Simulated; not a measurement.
A (021) slab of TiAl2 (Cmmm (No. 65)), 24 planes, outer planes Ti (top) and Al (bottom), with 24 atoms (Ti8Al16) in a surface cell of A = 28.625 Å², as cut from the bulk:

```yaml
crystal:
  lattice:
    - [3.93327, 0.00000, 0.00000]
    - [-1.96664, 7.27767, 0.00000]
    - [0.00000, 0.00000, 27.85314]
  atoms:
    - { symbol: Al, position: [0.95534, 0.91069, 0.26927] }
    - { symbol: Al, position: [0.15163, 0.30326, 0.28779] }
    - { symbol: Al, position: [0.34792, 0.69583, 0.30631] }
    - { symbol: Ti, position: [0.54293, 0.08585, 0.32527] }
    - { symbol: Al, position: [0.72745, 0.45489, 0.34784] }
    - { symbol: Ti, position: [0.91197, 0.82393, 0.37042] }
    - { symbol: Al, position: [0.10697, 0.21395, 0.38937] }
    - { symbol: Al, position: [0.30326, 0.60652, 0.40789] }
    - { symbol: Al, position: [0.49955, 0.99910, 0.42641] }
    - { symbol: Ti, position: [0.69456, 0.38911, 0.44537] }
    - { symbol: Al, position: [0.87908, 0.75815, 0.46795] }
    - { symbol: Ti, position: [0.06360, 0.12719, 0.49052] }
    - { symbol: Al, position: [0.25860, 0.51721, 0.50948] }
    - { symbol: Al, position: [0.45489, 0.90978, 0.52800] }
    - { symbol: Al, position: [0.65118, 0.30236, 0.54652] }
    - { symbol: Ti, position: [0.84619, 0.69237, 0.56548] }
    - { symbol: Al, position: [0.03071, 0.06141, 0.58805] }
    - { symbol: Ti, position: [0.21523, 0.43045, 0.61063] }
    - { symbol: Al, position: [0.41023, 0.82047, 0.62958] }
    - { symbol: Al, position: [0.60652, 0.21304, 0.64810] }
    - { symbol: Al, position: [0.80281, 0.60562, 0.66662] }
    - { symbol: Ti, position: [0.99782, 0.99563, 0.68558] }
    - { symbol: Al, position: [0.18234, 0.36467, 0.70816] }
    - { symbol: Ti, position: [0.36686, 0.73371, 0.73073] }
```

Computed with DFT PBE, scalar-relativistic, plane waves, PAW. Plane waves to 420 eV, a k mesh through Γ of 9×5×1 on the computed 24-atom cell and Gaussian smearing (0.10 eV); no spin polarisation. A dipole correction removes the field between periodic images along c.

Against the same 24 atoms in the bulk, the slab as cut lies 7.495 eV higher and the relaxed slab 7.106 eV higher.

(1) Work out the surface energy before and after relaxation.

(2) What is the ideal work of this cut, per area?

## Answers

(1) The slab has two faces, so γ = (E_slab − N·E_bulk)/(2A), the mean of both. As cut: 7.495/(2 × 28.625) = 0.1309 eV/Å², and 1 eV/Å² = 16.02 J/m², so γ = 2.10 J/m². Relaxed: 7.106/(2 × 28.625) = 0.1241 eV/Å² = 1.99 J/m². Relaxation recovers 5 % of the cost of cutting.

(2) Griffith's ideal work is 2γ: 4.19 J/m² if the new faces stay rigid, 3.98 J/m² if they relax. Other cuts parallel to this plane can cost less. One thickness was run, 24 planes, so γ can still shift with it.

Wall-clock times, where recorded: PBE single point (2 runs, 6 to 24 atoms), 12 s to 3.5 min each on 2 threads of Intel Xeon Platinum 8259CL (Skylake/Cascade Lake); PBE cell relaxation (6 atoms), 4.3 min on one thread of Intel Xeon at 2.5 GHz (Skylake/Cascade Lake); PBE relaxation (24 atoms), 13 min on 2 threads of Intel Xeon Platinum 8259CL (Skylake/Cascade Lake). Launch command of the longest: `dft run input.yaml --threads 2 --pin off --max-ram 5120MiB --backend cpu --events-out ev --progress --plain --runs-dir out`. The times give a sense of scale, and aren't a controlled comparison. The hosts were shared with other jobs. The program was a development build.
